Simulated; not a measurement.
Input file:

```yaml
crystal:
  lattice:
    - [3.90928706, 0.0, 0.0]
    - [0.0, 3.90928706, 0.0]
    - [0.0, 0.0, 5.52211514]
  atoms:
    - { symbol: Zn, position: [0.5, 0.0, 0.76306363] }
    - { symbol: Zn, position: [0.0, 0.5, 0.23693637] }
    - { symbol: Se, position: [0.0131098073, 0.0109124757, 0.5243312565] }
    - { symbol: S, position: [0.5, 0.5, 0.0] }
basis:
  ecutwfc: 420
kpoints:
  mp_grid: { grid: [8, 8, 6] }
hamiltonian:
  xc: pbe
scf:
  occupations: { method: gaussian, width: 0.02 }
output:
  forces: true
  stress: true
  eigenvalues: true
```

It can be run as
```bash
dft run input.yaml --threads 1 --pin off --backend cpu --events-out ev --progress --plain --runs-dir out  # memory cap (--max-ram) not shown
```

Computed with DFT PBE, scalar-relativistic, plane waves, PAW.

Abridged output (iterations and final results):

```
SCF iter   1: F=—  HF=-13012.110974 eV  |F-HF|=—  |Δ(HF+E_count)|=         —  Δρ=7.20e-4  dr2=6.18e-4  ethr=1.77e-3  ⟨swp⟩=6.1  Hψ=26172  notcnv=0
SCF iter   2: F=—  HF=-13012.110858 eV  |F-HF|=—  |Δ(HF+E_count)|=   1.16e-4  Δρ=4.91e-4  dr2=2.72e-4  ethr=1.34e-6  ⟨swp⟩=2.0  Hψ=11633  notcnv=0  defer=17
SCF iter   3: F=—  HF=-13012.110947 eV  |F-HF|=—  |Δ(HF+E_count)|=   8.91e-5  Δρ=3.70e-4  dr2=6.30e-5  ethr=5.90e-7  ⟨swp⟩=2.0  Hψ=9810  notcnv=0
automatic band count: iteration 3 solves 27 bands in place of 28: the levels show a gap, and the empty bands left out lie too high to hold charge; the band table lists the bands solved (type scf.n_extra_bands for more)
SCF iter   4: F=—  HF=-13012.110892 eV  |F-HF|=—  |Δ(HF+E_count)|=   5.53e-5  Δρ=1.13e-4  dr2=1.26e-5  ethr=1.37e-7  ⟨swp⟩=2.0  Hψ=9800  notcnv=0
SCF iter   5: F=—  HF=-13012.110858 eV  |F-HF|=—  |Δ(HF+E_count)|=   3.33e-5  Δρ=6.15e-5  dr2=3.99e-6  ethr=2.74e-8  ⟨swp⟩=2.0  Hψ=9800  notcnv=0
SCF iter   6: F=—  HF=-13012.110859 eV  |F-HF|=—  |Δ(HF+E_count)|=   5.80e-7  Δρ=2.28e-5  dr2=1.01e-6  ethr=8.68e-9  ⟨swp⟩=2.0  Hψ=9800  notcnv=0
SCF iter   7: F=-13012.110860 eV  HF=-13012.110860 eV  |F-HF|=7.65e-8  |Δ(HF+E_count)|=   6.99e-7  Δρ=7.50e-6  dr2=9.10e-8  ethr=2.17e-10  ⟨swp⟩=3.3  Hψ=23953  notcnv=0
SCF 1 converged in 7 iterations: F = -13012.110860 eV  dr2 = 9.10e-8
SCF converged after 7 iterations
Free energy (F): -13012.110860 eV
Harris-Foulkes:  -13012.110860 eV  (|F-HF|=7.65e-8)
Internal energy: -13012.110860 eV  (E = F + TS)
E sigma→0 (E₀):  -13012.110860 eV
Fermi energy:    7.296304 eV
--- Per-component energies (eV) ---
  E_band       = -374.954561
  E_kinetic    = 488.893427
  E_local      = -6592.201094  (includes V_loc(G=0)·N_el)
  E_nonlocal   = 660.870238
  E_hartree    = 2968.739716
  E_xc         = -476.159802
  E_vxc        = -290.181548  (∫ρ·V_xc dr)
  E_paw        = -6167.531236  (= ΣΔE_a)
  E_vpaw       = -579.819894  (= ΣTr[D̂ρ^β])
  E_aug_tail   = -0.001306  (compensation charges beyond the density's cutoff)
  E_ewald      = -3894.720802
  E_smearing   =  0.000000  (= −TS)
--- Forces (eV/Å), atoms counted from 1 ---
  atom   1  Zn     0.46241919    -0.01787022     0.51472192
  atom   2  Zn     0.01884979     0.15240504     0.33821411
  atom   3  Se    -0.56434230    -0.20255229    -1.23434061
  atom   4  S      0.08307226     0.06801761     0.38139624
--- Stress (GPa, compression-positive) ---
        4.454677      -0.040458       0.974745
       -0.040458       1.082865      -0.311328
        0.974745      -0.311328       2.489418
  P = ⅓ Tr σ = 2.6757 GPa (26.757 kbar)
--- Band table (eV; the first three rows and the last of 196) ---
  k-point 0: bands = ["-40.2477", "-40.2426", "-40.2301", "-40.2212", "-40.2207", "-6.8534", "-5.6814", "-0.1356", "-0.1072", "-0.0766", "-0.0500", "0.1775", "0.2911", "0.3363", "0.3660", "0.4347", "0.5640", "1.7425", "4.0979", "4.1335", "6.3435", "6.3947", "6.5375", "8.0551", "9.6018", "10.1527", "12.4620"]
  k-point 1: bands = ["-40.2477", "-40.2426", "-40.2301", "-40.2212", "-40.2207", "-6.7889", "-5.7716", "-0.1289", "-0.1092", "-0.0685", "-0.0516", "0.1538", "0.2691", "0.3388", "0.3578", "0.4324", "0.4704", "2.0586", "4.2095", "4.2437", "5.7181", "6.1778", "6.3443", "8.7593", "9.7416", "10.2777", "12.1510"]
  k-point 2: bands = ["-40.2477", "-40.2426", "-40.2301", "-40.2212", "-40.2207", "-6.6096", "-6.0014", "-0.1409", "-0.0906", "-0.0604", "-0.0332", "0.0972", "0.2212", "0.3261", "0.3441", "0.3797", "0.4272", "2.7741", "4.5023", "4.5293", "4.6872", "5.7447", "5.9139", "9.7603", "10.2010", "10.5605", "11.4315"]
  k-point 195: bands = ["-40.2478", "-40.2423", "-40.2302", "-40.2209", "-40.2206", "-5.7109", "-5.6470", "0.0068", "0.0216", "0.1447", "0.1962", "0.2760", "0.3185", "0.3258", "0.3707", "0.6930", "0.7144", "1.4879", "1.9391", "3.5189", "3.6659", "3.7075", "3.7909", "11.7201", "11.9204", "12.0492", "12.5761"]
```

The run converged.

Run time: the PBE single point behind this (4 atoms in its input) took 19 s on one thread (processor not recorded). The program was a development build.
